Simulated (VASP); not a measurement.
## RbCl: relaxation of cell and atoms with PBEsol

RbCl:

```
Rb Cl
1.0
     3.93597    0.00000    0.00000
     0.00000    3.93597    0.00000
     0.00000    0.00000    3.93597
Rb Cl
1 1
Direct
  0.00000 0.00000 0.00000
  0.50000 0.50000 0.50000
```

Measurements of this composition are mostly on another form, of space group No. 225.

```json
{"Program": "VASP 6.6.1", "Task": "relaxation of cell and atoms", "Functional": "PBEsol", "Potentials or basis": "VASP PAW PBE potentials, release 64 (Rb_sv, Cl)", "Cutoff": "600 eV", "k mesh": "6 × 6 × 6", "Occupations": "gaussian, width 0.02 eV", "Spin": "no spin polarisation", "Dipole correction": "no", "Further INCAR settings": "ALGO = Fast; EDIFF = 1e-06; IBRION = 2; EDIFFG = -0.005; NSW = 100; ISIF = 3"}
```

```json
{
  "Relaxed volume": "29.45 Å³/atom",
  "Relaxed cell": "a = 3.891 Å, b = 3.891 Å, c = 3.891 Å, α = 90.00°, β = 90.00°, γ = 90.00°",
  "Space group after relaxing (to 0.05 Å)": "Pm-3m (No. 221)",
  "Energy gained by relaxing": "2.1 meV/atom",
  "Ionic steps": "4",
  "Pressure after relaxing": "0.0 GPa",
  "Band gap on the k mesh": "4.92 eV, indirect (least direct gap 5.02 eV)"
}
```

Step by step:
```tsv
step	energy change (eV)	largest force (eV/Å)	pressure (GPa)	volume (Å³)
1	0.0000	0.0000	-0.62	60.98
2	-0.0031	0.0000	-0.34	59.95
3	-0.0042	0.0000	-0.06	59.07
4	-0.0042	0.0000	0.01	58.90
```

Final structure:
```
CELL_PARAMETERS angstrom
3.89084 0.00000 0.00000
0.00000 3.89084 0.00000
0.00000 0.00000 3.89084
ATOMIC_POSITIONS crystal
Rb 0.00000 0.00000 0.00000
Cl 0.50000 0.50000 0.50000
```

Levels at points of the mesh, in eV from the valence-band top:
```csv
k point,band 6,band 7,band 8,band 9,band 10,band 11
"(0.00, 0.00, 0.00)",-0.09,-0.09,-0.09,4.92,6.07,6.07
"(0.50, 0.00, 0.00)",-1.65,-0.22,-0.22,7.49,8.21,8.37
"(0.50, 0.50, 0.00)",-0.88,-0.88,0.00,6.09,6.84,8.82
"(0.50, 0.50, 0.50)",-1.33,-1.33,-1.33,9.69,9.69,9.69
```

Run time: 43 s on 1 thread of Intel(R) Xeon(R) Platinum 8259CL CPU @ 2.50GHz (Skylake/Cascade Lake) (shared host), peak memory 0.19 GiB.

Caveat: the PAW data sets were made with another functional, which shifts forces and pressure a little. PBEsol gaps usually lie below the measured ones, often by a third to a half.
